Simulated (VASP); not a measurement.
**H4C: single point with PBE+D3(BJ)**

The system is H4C.

```
CELL_PARAMETERS angstrom
-2.51611 2.51611 2.40456
2.51611 -2.51611 2.40456
2.51611 2.51611 -2.40456
ATOMIC_POSITIONS crystal
H 0.00000 0.00000 0.74631
H 0.74631 0.00000 0.00000
H 0.00000 0.74631 0.00000
H 0.25369 0.25369 0.25369
C 0.00000 0.00000 0.00000
```

The cell comes from a database or a generator and needn't be the stable form of this composition.

The cell isn't the ideal one: strain +0.015 along x and y, -0.030 along z, atoms carried along.

```json
{"Program": "VASP 6.6.1", "Task": "single point", "Functional": "PBE", "Dispersion": "D3(BJ)", "Potentials or basis": "VASP PAW PBE potentials, release 64 (H, C)", "Cutoff": "520 eV", "k mesh": "6 × 6 × 6", "Occupations": "gaussian, width 0.05 eV", "Spin": "no spin polarisation"}
```

The pressure is 0.4 GPa, the largest force is 0.304 eV/Å and the band gap on the k mesh is 7.49 eV, direct. The dispersion energy per atom is -0.025 eV.

Forces on the atoms (eV/Å):
```
H   -0.059 -0.059  0.292
H    0.059 -0.059 -0.292
H   -0.059  0.059 -0.292
H    0.059  0.059  0.292
C    0.000  0.000  0.000
```

Stress tensor (GPa, compression positive):
```
-0.11  0.00  0.00
 0.00 -0.11  0.00
 0.00  0.00  1.38
```

Levels at points of the mesh, in eV from the valence-band top:
```
           k point  band 1  band 2  band 3  band 4  band 5  band 6  band 7  band 8
(0.00, 0.00, 0.00)   -8.37   -0.30   -0.30    0.00    7.49   11.99   12.52   12.52
(0.50, 0.00, 0.00)   -8.15   -0.94   -0.57   -0.15    9.50   10.97   11.04   15.41
(0.50, 0.50, 0.00)   -8.16   -1.08   -0.31   -0.24    9.48   10.83   11.38   15.18
(0.50, 0.50, 0.50)   -8.01   -0.87   -0.87   -0.50   10.56   10.83   13.44   13.44
```

It took 7.5 s on 1 thread of Intel(R) Xeon(R) 6975P-C (Granite Rapids) (shared host), peak memory 0.17 GiB.

A k mesh can miss the band edges.
